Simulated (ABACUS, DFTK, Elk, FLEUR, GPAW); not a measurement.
**Fitting the PBEsol energy curve of HfN**

Symmetry: Fm-3m, No. 225, cubic system. The conventional cell has a = 4.512 Å, b = 4.512 Å, c = 4.512 Å, α = 90.00°, β = 90.00°, γ = 90.00°. Hf (site symmetry m-3m) has 6 N at 2.26 Å as nearest neighbours. Around N (site symmetry m-3m) lie 6 Hf at 2.26 Å.

The cell was scaled at fixed shape and fractions and run with GPAW, PAW data sets generated for this functional, cutoff 800 eV; PBEsol, k mesh 10 × 10 × 10 on the cell of 2 atoms, fermi-dirac occupations of 0.05 eV, no spin polarisation, no spin-orbit coupling. Energies are those that the program minimises, any entropy of the smearing included. For a metal such a mesh isn't converged to the digits shown.

```tsv
V (Å³/atom)	energy over the lowest row (meV/atom)
10.7931	36.72
11.0227	14.64
11.2524	2.77
11.4820	0.00
11.7116	?
11.9413	18.23
12.1709	37.62
```

Question: Fit the third-order Birch-Murnaghan form, give V0, B0 and B′, and predict the energy left open.

Answer: With y = (V0/V)^(2/3), E = E0 + (9 V0 B0/16) [(y - 1)³ B′ + (y - 1)² (6 - 4y)]. Least squares through the rows shown give V0 = 11.4407 Å³/atom, E0 = -0.13 meV, B0 = 290.1 GPa (1 eV/Å³ = 160.218 GPa) and B′ = 4.40, with a largest miss of 0.01 meV. At V = 11.7116 the form with these constants gives 5.44 meV; the run gave 5.46 meV an atom. Other set-ups at this level, from all their volumes (Å³/atom, GPa): ABACUS, PseudoDojo NC SR 0.4.1 PBEsol standard, plane waves: V0 11.369, B0 286.9; DFTK, PseudoDojo SR PBEsol 0.4.1 standard (PBEsol): V0 11.370, B0 286.8; Elk, all-electron APW+lo, large basis: V0 11.403, B0 283.4; FLEUR, all-electron, FLAPW: V0 11.405, B0 283.8. Measured volume: 11.58 Å³/atom (a printed reference work), so the fit lies -1.2 % from it. The runs are for a static lattice.

Wall-clock times with 2 atoms in the input, where recorded: PBEsol equation of state in GPAW, 2.4 min on one thread. Each time covers all that its run computed. The hosts were shared, so the times are rough.
